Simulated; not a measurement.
Input and command of a plane-wave DFT calculation:

```yaml
crystal:
  lattice:
    - [2.9764078218, 0.0, 0.0]
    - [0.0, 4.2092763087, 0.0]
    - [0.0, 0.0, 25.313914463]
  atoms:
    - { symbol: Al, position: [0.0, 0.5, 0.3357837056] }
    - { symbol: Ru, position: [0.5, 0.0, 0.3357837056] }
    - { symbol: Al, position: [0.0, 0.0, 0.4189252583] }
    - { symbol: Ru, position: [0.5, 0.5, 0.4189252583] }
    - { symbol: Al, position: [0.0, 0.5, 0.5012355813] }
    - { symbol: Ru, position: [0.5, 0.0, 0.5010668877] }
    - { symbol: Al, position: [0.0, 0.0, 0.5842351086] }
    - { symbol: Ru, position: [0.5, 0.5, 0.5835054401] }
    - { symbol: "N", position: [0.0, 0.0, 0.6600827221] }
basis:
  ecutwfc: 420
kpoints:
  mp_grid: { grid: [10, 7, 1] }
hamiltonian:
  xc: pbesol
scf:
  occupations: { method: gaussian, width: 0.1 }
output:
  forces: true
  eigenvalues: true
  write_density: true
  write_potential: true
  elf: true
  volumetric_format: npy
relax:
  adjacent_minimum: "off"
  f_tol: 0.03
  max_steps: 70
  constraints: [{ sites: [0, 1, 2, 3] }]
efield:
  axis: 3
  dipole_correction: true
  ramp_width: 0.04
```

```bash
dft run input.yaml --threads 2 --pin off --max-ram 5120MiB --backend cpu --events-out ev --progress --plain --runs-dir out
```

Processor: Intel(R) Xeon(R) Platinum 8259CL CPU @ 2.50GHz (Skylake/Cascade Lake), 2 threads, on a host shared with other jobs.

Estimate time, memory and problem size.

About 2.5 min on 2 threads of Intel(R) Xeon(R) Platinum 8259CL CPU @ 2.50GHz (Skylake/Cascade Lake) (shared host), peak memory 0.72 GiB. It solves 50 bands at 24 k points (the mesh reduced by symmetry) with about 6155 plane waves, in 36 SCF iterations over 6 ionic steps.
